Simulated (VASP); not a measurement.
The system is MgRh.

```
Mg Rh
1.0
     3.09920    0.00000    0.00000
     0.00000    3.09920    0.00000
     0.00000    0.00000    3.09920
Mg Rh
1 1
Direct
  0.00000 0.00000 0.00000
  0.50000 0.50000 0.50000
```

Base run:

- Program: VASP 6.6.1
- Functional: PBE
- Potentials or basis: VASP PAW PBE potentials, release 64 (Mg, Rh_pv)
- Cutoff: 520 eV
- k mesh: 7 × 7 × 7
- Occupations: fermi-dirac, width 0.5 eV
- Spin: no spin polarisation

Its results: band gap on the k mesh none (metal or under the smearing width); pressure 6.3 GPa.

Q: The run is repeated on the same cell with these changes: occupations from fermi-dirac, width 0.5 eV to fermi-dirac, width 0.1 eV; further incar settings from ALGO = Normal; EDIFF = 1e-07; NBANDS = 16 to ALGO = Normal; EDIFF = 1e-06; NBANDS = 16. What comes out?

A: Band gap on the k mesh none (metal or under the smearing width); pressure 2.8 GPa.

Time and hardware: two timed runs behind this (PBE single point; inputs of 2 atoms) took 5.4 s of wall time each, on one MPI rank of AMD EPYC 9R45 (Zen 5). Launch command: `mpirun -np 1 vasp_std > vasp.out`. The hosts were shared with other jobs.
